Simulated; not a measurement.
# Ca: what changed settings do

All trials start from this input:

```yaml
crystal:
  lattice:
    - [1.971275995, -3.39549018, 0.0]
    - [1.971275995, 3.39549018, 0.0]
    - [0.0, 0.0, 6.50911174]
  atoms:
    - { symbol: Ca, position: [0.8355866, 0.1644134, 0.25] }
    - { symbol: Ca, position: [0.1644134, 0.8355866, 0.75] }
basis:
  ecutwfc: 420
kpoints:
  mp_grid: { grid: [4, 4, 2] }
hamiltonian:
  xc: pbe
scf:
  occupations: { method: gaussian, width: 0.1 }
output:
  forces: true
  stress: true
  eigenvalues: true
```

Command:

```bash
dft run input.yaml --threads 1 --pin off --max-ram 1331MiB --backend cpu --events-out ev --progress --plain --runs-dir out
```

The run converges in 6 SCF iterations on 14 irreducible k-points: pressure -0.40 GPa, largest force 0.019 eV/Å, no gap.

These settings were drawn at random to show what each does; none of the numbers is a converged property of the crystal. Each trial's input is given as a difference from the reference's; energies are extrapolated to zero smearing where there is one, and pressure is positive in compression. Charged cells sit in a uniform background, and their pressures hang on that convention.

Trial 1:

```diff
 scf:
-  occupations: { method: gaussian, width: 0.1 }
+  occupations: { method: methfessel_paxton, width: 0.021 }
+  lower_state_search: "off"
```

The run converges in 6 SCF iterations on 14 irreducible k-points: energy 1.00 meV per atom above the reference, pressure -0.41 GPa, largest force 0.019 eV/Å, no gap.

Trial 2:

```diff
 kpoints:
-  mp_grid: { grid: [4, 4, 2] }
+  mp_grid: { grid: [1, 1, 1], shift: [0, 0, 0.5] }
 scf:
-  occupations: { method: gaussian, width: 0.1 }
+  occupations: { method: fermi_dirac, width: "1000 K" }
+magnetization:
+  spin_polarized: true
+  initial_magnetization: 6.0
```

The run converges in 14 SCF iterations on 1 irreducible k-point: energy 3.17 eV per atom below the reference, pressure -3.83 GPa, largest force 0.022 eV/Å, gap on the sampled k-points 4.23 eV (the reference is a metal, so it comes from the sampling or the changed settings), cell moment 0.00 μB. It warns that the starting moments were lost.

Trial 3:

```diff
+total_charge: 0.1
 basis:
-  ecutwfc: 420
+  ecutwfc: 30
 hamiltonian:
-  xc: pbe
+  xc: blyp
 scf:
+  max_iter: 20
+magnetization:
+  spin_polarized: true
```

The run converges in 12 SCF iterations on 14 irreducible k-points: pressure -624 GPa (with the neutralising background of the charged cell) (unreliable at so low a cutoff), largest force 0.009 eV/Å (unreliable too), no gap, cell moment 0.00 μB. It warns that the cutoff lies under the recommended one, 420 eV for these potentials; that no starting moments were given; that the state wasn't tested for a lower one. Forces of BLYP on these PAW sets can be off by 10 %.

Trial 4:

```diff
 kpoints:
-  mp_grid: { grid: [4, 4, 2] }
+  mp_grid: { grid: [5, 5, 1], shift: [0.95, 0.8, 0.52] }
```

The run converges in 6 SCF iterations on 25 irreducible k-points: energy 152 meV per atom below the reference, pressure -0.75 GPa, largest force 0.015 eV/Å. It warns that the mesh lowers the symmetry.

Trial 5:

```diff
 kpoints:
+  band_path: { path: [[0, 0, 0], [0.5, 0, 0], [0.5, 0.5, 0.5]], npoints: 8 }
```

The run converges in 6 SCF iterations on 14 irreducible k-points: the reference's energy to 0.01 meV per atom, pressure -0.40 GPa, largest force 0.019 eV/Å, no gap.

Trial 6:

```diff
 basis:
-  ecutwfc: 420
+  ecutwfc: 270
+  precision: f64
 hamiltonian:
-  xc: pbe
+  xc: lda
```

The run converges in 6 SCF iterations on 14 irreducible k-points: pressure -1.88 GPa, largest force 0.016 eV/Å, no gap. It warns that the cutoff lies under the recommended one, 420 eV for these potentials.

Trial 7:

```diff
 crystal:
   lattice:
-    - [1.971275995, -3.39549018, 0.0]
-    - [1.971275995, 3.39549018, 0.0]
-    - [0.0, 0.0, 6.50911174]
+    - [1.9778251328, -3.4067709611, 0.0]
+    - [1.9778251328, 3.4067709611, 0.0]
+    - [0.0, 0.0, 6.5307368548]
 kpoints:
-  mp_grid: { grid: [4, 4, 2] }
+  mp_grid: { kspacing: 0 }
 hamiltonian:
-  xc: pbe
+  xc: pw92
 scf:
+  n_extra_bands: 20
+  max_iter: 80
```

The program refuses the input:

```text
Error: invalid value for `kpoints.mp_grid.kspacing`: must be finite and > 0; got 0 Å⁻¹
```

Next try, with these keys changed back:

```diff
 kpoints:
-  mp_grid: { kspacing: 0 }
+  mp_grid: { grid: [4, 4, 2] }
```

The run converges in 6 SCF iterations on 14 irreducible k-points: pressure -2.09 GPa, largest force 0.017 eV/Å, no gap.

Trial 8:

```diff
 kpoints:
-  mp_grid: { grid: [4, 4, 2] }
+  mp_grid: { grid: [1, 1, 1], shift: [0.5, 0.5, 0] }
+accuracy: low
```

The run converges in 7 SCF iterations on 1 irreducible k-point: energy 928 meV per atom above the reference, pressure 1.34 GPa, largest force 0.083 eV/Å, gap on the sampled k-points 0.92 eV (the reference is a metal, so it comes from the sampling or the changed settings).

Trial 9:

```diff
+total_charge: -1
 scf:
-  occupations: { method: gaussian, width: 0.1 }
+  occupations: { method: fermi_dirac, width: "0.02 Ry" }
+  eigensolver: { kind: davidson, full_accuracy: true }
+  max_iter: 83
```

The run converges in 8 SCF iterations on 14 irreducible k-points: pressure -6.20 GPa (with the neutralising background of the charged cell), largest force 0.019 eV/Å, no gap.

Trial 10:

```diff
 basis:
+  xc_grid: 4
 scf:
-  occupations: { method: gaussian, width: 0.1 }
+  occupations: { method: tetrahedron_uncorrected }
+  mixing: { algorithm: anderson, ndim: 2, preconditioner: ldos }
+  initial_density: { chi_scale: 0, normalization: atom }
+  max_iter: 51
```

The program refuses the input:

```text
Error: inconsistent input (scf.mixing.preconditioner, scf.occupations.method): ldos needs the smeared local DOS at the Fermi level to build its model. With no smearing kernel (method: fixed, a smearing width below the step floor, tetrahedron integration, or explicit occupations) the LDOS field is never tabulated …
```

Next try, with these keys changed back:

```diff
 scf:
-  mixing: { algorithm: anderson, ndim: 2, preconditioner: ldos }
-  initial_density: { chi_scale: 0, normalization: atom }
```

The run converges in 7 SCF iterations on 14 irreducible k-points: energy 57.2 meV per atom above the reference, pressure -0.58 GPa, largest force 0.020 eV/Å, no gap. It warns that the printed bands weren't solved further after the SCF.

Wall-clock times with 2 atoms in the input, where recorded: BLYP single point, 1.1 s; LDA single point (2 runs), 1.9 to 2.7 s each; PBE single point (8 runs), 1 to 7.6 s each. They ran on one thread (processor not recorded). Each time covers all that its run computed. The program was a development build.
